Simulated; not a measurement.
Runs of the program on TlBi2. The structure is hexagonal, space group P6/mmm (No. 191). The conventional cell has a = 5.709 Å, b = 5.709 Å, c = 3.394 Å, α = 90.00°, β = 90.00°, γ = 120.00°. Bi (site symmetry -6m2) is surrounded by 5 Bi at 3.30 to 3.39 Å and 6 Tl at 3.71 Å. Around Tl (site symmetry 6/mmm) lie 2 Tl at 3.39 Å and 12 Bi at 3.71 Å. The cell is a database's computed one.

| task | level | spin | cell | k mesh | cutoff (eV) | points for each segment of the path | mesh quality | gap on the mesh (eV) | pressure (GPa) | relaxed volume (Å³/atom) |
| --- | --- | --- | --- | --- | --- | --- | --- | --- | --- | --- |
| single point | r2SCANh | off | as given | 3 × 3 × 4 | 500 | - | coarse | none | -0.5 | - |
| band structure | LDA | off | as given | 6 × 6 × 8 | 420 | 14 | not flagged | none | -3.3 | - |
| single point | PBEsol0 | off | as given | 3 × 3 × 4 | 420 | - | coarse | none | -2.8 | - |
| band structure | HSE06 | off | as given | 3 × 3 × 4 | 420 | 4 | coarse | none | -0.8 | - |
| relaxation of cell and atoms | LDA | off | relaxed | 6 × 6 × 8 | 420 | - | not flagged | - | 0.0 | 29.64 |
| single point | B3LYP | off | as given | 3 × 3 × 4 | 420 | - | coarse | none | 2.4 | - |
| band structure | LDA | SOC, no magnetisation | as given | 5 × 5 × 6 | 420 | 14 | not flagged | none | -2.5 | - |
| relaxation of cell and atoms | PBEsol | off | relaxed | 6 × 6 × 8 | 420 | - | not flagged | none | 0.0 | (a) |
| single point | r2SCAN0 | off | as given | 3 × 3 × 4 | 500 | - | coarse | none | (c) | - |
| band structure | PBEsol | off | as given | 6 × 6 × 8 | 420 | 14 | not flagged | none | -1.9 | - |
| single point | PBE0 | off | as given | 3 × 3 × 4 | 420 | - | coarse | none | (b) | - |

Alike in all rows: potentials or basis built-in PAW; smearing fermi-dirac 0.05 eV.

Estimate the missing entries.

(a) 30.55; (b) -0.9; (c) -1.1.

Caveats: some runs use coarse meshes; the PAW data sets come from PBE, with cores solved anew for the run's functional, which leaves a small shift of forces and pressure; spin-orbit coupling is left out, which moves the levels of the heavy elements (some runs); the thresholds are loose for stress (some runs); the plane-wave basis is chosen anew once the cell has moved, so the energies of steps on either side of that aren't comparable (some runs).

A k mesh can miss the band edges, and rows without SOC leave out spin-orbit coupling on Bi, Tl.

A gap of «none» marks a metal or a gap under the smearing width.

Runs at the PBE level aren't shown here.

Timing: 11 timed runs behind this (inputs of 3 atoms) needed 5.2 to 62 s of wall time each (median 14 s), on 2 threads of AMD EPYC 9R45 (Zen 5) or Intel Xeon Platinum 8488C (Sapphire Rapids). Among them: LDA band structure, 5.2 s; B3LYP single point, 7.7 s; PBEsol cell relaxation, 9.6 s; PBEsol0 single point, 14 s; r2SCAN0 single point, 24 s; HSE06 band structure, 62 s. Launch command: `dft run input.yaml --threads 2 --pin off --max-ram 5632MiB --backend cpu --events-out ev --progress --plain --runs-dir out`. Each time covers all that its run computed. The hosts were shared, and the program was a development build.
